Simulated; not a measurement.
A plane-wave DFT run (scalar-relativistic PAW potentials unless the input names others): input and command.

```yaml
crystal:
  lattice:
    - [0.0, 2.1290053546, 3.2029878432]
    - [1.2302560628, 0.0, 3.2029878432]
    - [1.2302560628, 2.1290053546, 0.0]
  atoms:
    - { symbol: C, position: [0.1667057081, 0.8332942919, 0.1667057081] }
    - { symbol: C, position: [0.8332942919, 0.1667057081, 0.8332942919] }
basis:
  ecutwfc: 420
kpoints:
  mp_grid: { grid: [18, 18, 18] }
hamiltonian:
  xc: pbe
  dispersion: d3bj
scf:
  occupations: { method: gaussian, width: 0.02 }
  convergence: { dr2_threshold: 1.0e-16 }
  max_iter: 100
output:
  forces: true
  eigenvalues: true
  stress: true
```

```bash
dft run input.yaml --threads 1 --pin off --max-ram 2560MiB --backend cpu --events-out ev --progress --plain --runs-dir out
```

Abridged log:
```
Basis set: ecut = 420 eV, 329 PW (Γ), exchange–correlation on 54×48×36 points (8 copies of the dense FFT grid, shifted against one another)
Bands: 8, of which v1, the nominal top of the filled ones, is band 4 counted from 1 (3 counted from 0)
Symmetry: 8 space group operations
k-points: 865 of 5832
SCF iter   1: F=—  HF=-502.157784 eV  |F-HF|=—  |Δ(HF+E_count)|=         —  Δρ=2.15e-3  dr2=4.52e-4  ethr=1.77e-3  ⟨swp⟩=5.0  Hψ=46443  notcnv=0
SCF iter   2: F=—  HF=-502.158461 eV  |F-HF|=—  |Δ(HF+E_count)|=   6.78e-4  Δρ=1.17e-3  dr2=1.39e-4  ethr=5.66e-6  ⟨swp⟩=2.5  Hψ=20108  notcnv=0
SCF iter   3: F=—  HF=-502.158619 eV  |F-HF|=—  |Δ(HF+E_count)|=   1.57e-4  Δρ=3.09e-4  dr2=1.33e-5  ethr=1.73e-6  ⟨swp⟩=2.0  Hψ=13369  notcnv=0
SCF iter   4: F=—  HF=-502.158615 eV  |F-HF|=—  |Δ(HF+E_count)|=   3.88e-6  Δρ=1.11e-4  dr2=1.39e-6  ethr=1.66e-7  ⟨swp⟩=2.0  Hψ=9675  notcnv=0
SCF iter   5: F=—  HF=-502.158615 eV  |F-HF|=—  |Δ(HF+E_count)|=   7.77e-7  Δρ=4.37e-6  dr2=1.76e-9  ethr=1.73e-8  ⟨swp⟩=2.4  Hψ=10214  notcnv=0
SCF iter   6: F=—  HF=-502.158615 eV  |F-HF|=—  |Δ(HF+E_count)|=   4.70e-9  Δρ=1.69e-6  dr2=2.28e-10  ethr=2.20e-11  ⟨swp⟩=2.2  Hψ=10498  notcnv=0
SCF iter   7: F=—  HF=-502.158615 eV  |F-HF|=—  |Δ(HF+E_count)|=  2.47e-11  Δρ=5.70e-7  dr2=3.25e-11  ethr=2.85e-12  ⟨swp⟩=1.8  Hψ=7713  notcnv=0
SCF iter   8: F=—  HF=-502.158615 eV  |F-HF|=—  |Δ(HF+E_count)|=  9.89e-12  Δρ=8.70e-8  dr2=8.53e-13  ethr=4.06e-13 (applied; sched 1.00e-12)  ⟨swp⟩=2.1  Hψ=10143  notcnv=0
SCF iter   9: F=—  HF=-502.158615 eV  |F-HF|=—  |Δ(HF+E_count)|=  5.12e-13  Δρ=1.62e-8  dr2=3.09e-14  ethr=1.07e-14 (applied; sched 1.00e-12)  ⟨swp⟩=2.1  Hψ=10039  notcnv=0
SCF iter  10: F=-502.158615 eV  HF=-502.158615 eV  |F-HF|=5.68e-14  |Δ(HF+E_count)|=  1.14e-13  Δρ=2.68e-10  dr2=1.16e-17  ethr=1.00e-12  ⟨swp⟩=2.1  Hψ=23202  notcnv=0
SCF 1 converged in 10 iterations: F = -502.158615 eV  dr2 = 1.16e-17
SCF converged after 10 iterations
Free energy (F): -502.158615 eV
Harris-Foulkes:  -502.158615 eV  (|F-HF|=5.68e-14)
Internal energy: -502.158615 eV  (E = F + TS)
E sigma→0 (E₀):  -502.158615 eV
Entropy (-TS):    0.000000 eV ( 0.000 meV/atom)
Fermi energy:    7.559160 eV
  E_disp       = -0.330396  (pairwise vdW)
--- Forces (eV/Å), atoms counted from 1 ---
  atom   1  C      0.00000000     0.00017994     0.00000000
  atom   2  C      0.00000000    -0.00017994     0.00000000
--- Stress (GPa, compression-positive) ---
        2.866496       0.000000       0.000000
        0.000000       2.866423       0.000000
        0.000000       0.000000       2.863572
  P = ⅓ Tr σ = 2.8655 GPa (28.655 kbar)
```

One setting here is needlessly strict: a threshold far tighter than needed (scf.convergence.dr2_threshold: not typed → 1e-16). It leaves the result as it was and can only cost iterations: the run converged in 10 SCF iterations with an energy at zero smearing within 0.01 meV/atom of the reference's, pressure 2.87 GPa, largest force 0.000 eV/Å, gap on the mesh 0.10 eV. A reference run on usual settings, whose relaxation ended at this geometry, converged, and the end of its own relaxation has pressure 2.87 GPa, largest force 0.000 eV/Å, gap on the mesh 0.10 eV (its cell was held, or driven to that pressure on purpose).

The run took 7.7 s on 1 thread of Arm Neoverse V2, with other jobs on the host, peak memory 0.39 GiB.